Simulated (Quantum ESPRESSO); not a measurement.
Crystal: MgRh.

```
Rh Mg
1.0
     3.09920    0.00000    0.00000
     0.00000    3.09920    0.00000
     0.00000    0.00000    3.09920
Rh Mg
1 1
Direct
  0.50000 0.50000 0.50000
  0.00000 0.00000 0.00000
```

```yaml
Program: Quantum ESPRESSO 7.5
Task: single point
Functional: PBE
Potentials_or_basis: SSSP 1.3 efficiency PBE
Cutoff: 816 eV
Density_cutoff: 5987 eV
k_mesh: 9 × 9 × 9
Occupations: fermi-dirac, width 0.05 eV
Spin: no spin polarisation
```

On this cell: pressure 2.0 GPa; largest force zero by symmetry; band gap on the k mesh none (metal or under the smearing width).

The same run follows on a disturbed copy (atoms moved at random, drawn with an rms of 0.05 Å):

```
Rh Mg
1.0
     3.09920    0.00000    0.00000
     0.00000    3.09920    0.00000
     0.00000    0.00000    3.09920
Rh Mg
1 1
Direct
  0.49260 0.53050 0.50730
  0.00880 0.01840 0.99993
```

What changes?

The energy (extrapolated to zero smearing) moves by +6.3 meV/atom; pressure 2.2 GPa; largest force 0.381 eV/Å; band gap on the k mesh none (metal or under the smearing width).

Forces on the atoms (eV/Å):
```
Rh   0.286 -0.214 -0.131
Mg  -0.286  0.214  0.131
```

Stress tensor (GPa, compression positive):
```
 2.16 -0.17 -0.10
-0.17  2.21  0.08
-0.10  0.08  2.26
```

Time and hardware: of two timed runs behind this (PBE single point; inputs of 2 atoms), the shorter took 11 s of wall time and the longer 1.7 min, on one thread of Arm Neoverse V1. Launch command: `OMP_NUM_THREADS=1 pw.x -in pw.in > pw.out`. The hosts were shared with other jobs, which can slow a run.
